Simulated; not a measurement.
# Bi₃PbWClO₈ — 209Bi nuclear quadrupole resonance

Cell: a Materials Project structure (computed, not necessarily an observed phase), atoms as given.

Space group P4mm (No. 99); a = 3.8836, c = 14.9681 Å.

```
site  Wyckoff  site symmetry       x       y       z
 Bi1       1b            4mm  0.5000  0.5000  0.7983
 Bi2       1b            4mm  0.5000  0.5000  0.1949
 Bi3       1a            4mm  0.0000  0.0000  0.3654
  Pb       1a            4mm  0.0000  0.0000  0.6290
   W       1a            4mm  0.0000  0.0000  0.0043
  Cl       1b            4mm  0.5000  0.5000  0.4716
  O7       2c           2mm.  0.5000  0.0000  0.7169
  O9       2c           2mm.  0.5000  0.0000  0.2851
 O11       1a            4mm  0.0000  0.0000  0.8786
 O12       1a            4mm  0.0000  0.0000  0.1372
 O13       2c           2mm.  0.5000  0.0000  0.0083
```

One atom of each set is listed.

All values are calculated (DFT, r2SCAN, plane waves and PAW, scalar-relativistic, 500 eV cutoff, Γ-centred 6×6×2 k-points, Fermi–Dirac smearing 0.02 eV), not measured.

209Bi: I = 9/2, Q = -516.0 mb (year-2017 value). Static lattice, zero field.

Task: Predict the zero-field 209Bi lines of each site.

Result: For I = 9/2 and η = 0 the lines are |C_Q|/24 times 1, 2, 3 and 4; η shifts the lowest up most.

```json
{"site": "Bi1", "atoms": "1", "V_zz (10²¹ V/m²)": "-24.7", "C_Q (MHz)": "309", "η": "0.00", "line frequencies (MHz)": "12.9, 25.7, 38.6, 51.4"}
{"site": "Bi2", "atoms": "1", "V_zz (10²¹ V/m²)": "-13.08", "C_Q (MHz)": "163", "η": "0.00", "line frequencies (MHz)": "6.80, 13.6, 20.4, 27.2"}
{"site": "Bi3", "atoms": "1", "V_zz (10²¹ V/m²)": "-18.58", "C_Q (MHz)": "232", "η": "0.00", "line frequencies (MHz)": "9.66, 19.3, 29.0, 38.6"}
```

An axis of threefold or higher order runs through Bi1, Bi2 and Bi3, so V_zz lies along it and η is zero.

At this cell the r2SCAN pressure is -6 GPa, so with r2SCAN the cell would shrink if it were relaxed. The entry's cell may itself be off. The largest force is 1.4 eV/Å, so the atoms aren't at the calculated equilibrium and relaxing them would move these values. Spin–orbit coupling is left out, which by the program's warning shifts gradients at and beside heavy atoms such as Bi by some per cent, and by up to a factor of two. Newer work puts Q(²⁰⁹Bi) near −420 mb, which would lower these couplings by about a fifth.

Hardware: 1 thread of Arm Neoverse V2 (aarch64; 8 cores open to the job, memory cap 2.5 GiB, no GPU), a shared host with a load of 0.3 a core. Wall time 84 s, CPU time 84 s, peak memory 1 GiB.
